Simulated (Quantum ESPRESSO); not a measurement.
## ZrSeS under changes of volume

One of the cells (25.311 Å³/atom); the others are scaled copies at fixed shape and fractional positions:

```
Zr Se S
1.0
     3.75002    0.00000    0.00000
    -1.87501    3.24762    0.00000
     0.00000    0.00000    6.23482
Zr Se S
1 1 1
Cartesian
  0.0000 0.0000 0.0780
  1.8750 1.0825 4.6972
  0.0000 2.1651 1.4596
```

The cell comes from a database or a generator and needn't be the stable form of this composition.

| Property | Result |
| --- | --- |
| Program | Quantum ESPRESSO 7.5 |
| Functional | PBE |
| Potentials or basis | SSSP 1.3 efficiency PBE |
| Cutoff | 748 eV |
| Density cutoff | 5987 eV |
| k mesh | 8 × 8 × 5 |
| Occupations | fermi-dirac, width 0.05 eV |
| Spin | no spin polarisation |

```csv
volume (Å³/atom),energy over the lowest point (meV/atom),pressure (GPa),gap on the mesh (eV),largest force (eV/Å)
23.792,?,?,?,?
24.298,14.03,4.1,0.66,0.613
24.804,4.15,2.2,0.68,0.363
25.311,0.00,0.5,0.71,0.131
25.817,1.02,-1.1,0.73,0.191
26.323,6.72,-2.5,0.75,0.384
26.829,16.64,-3.8,0.77,0.564
```

Task: What does the run at 23.792 Å³/atom give?

Result: Energy over the lowest point 30.23 meV/atom; pressure 6.2 GPa; gap on the mesh 0.63 eV; largest force 0.881 eV/Å.

Worked out: A Birch-Murnaghan fit of order 3 (a polynomial in V^(-2/3)) to the other rows has its minimum at 25.46 Å³/atom with B0 = V·E''(V) = 80 GPa and B' = 4.1 at fixed shape and positions, which overstates the stiffness. It gives 30.25 meV/atom at 23.792 Å³/atom, against the run's 30.23, and -dE/dV = 6.2 GPa, against 6.2. A straight line through the other rows of the gap, of slope 1.13 eV per unit of ln V, extrapolates to 0.64 eV, against the run's 0.63.

Energies are extrapolated to zero smearing.

Caveats: an odd mesh through Γ misses points on the zone boundary, where band edges often lie; this functional lacks dispersion, which binds the layers, so the pressure and a relaxed spacing across them are unreliable. Spin-orbit coupling on Se, Zr is left out.

Run times: 7 timed runs behind this (PBE single point; inputs of 3 atoms) needed 83 to 89 s of wall time each (median 85 s), on one thread of Arm Neoverse V1. Launch command: `OMP_NUM_THREADS=1 pw.x -in pw.in > pw.out`. The hosts were shared with other jobs.
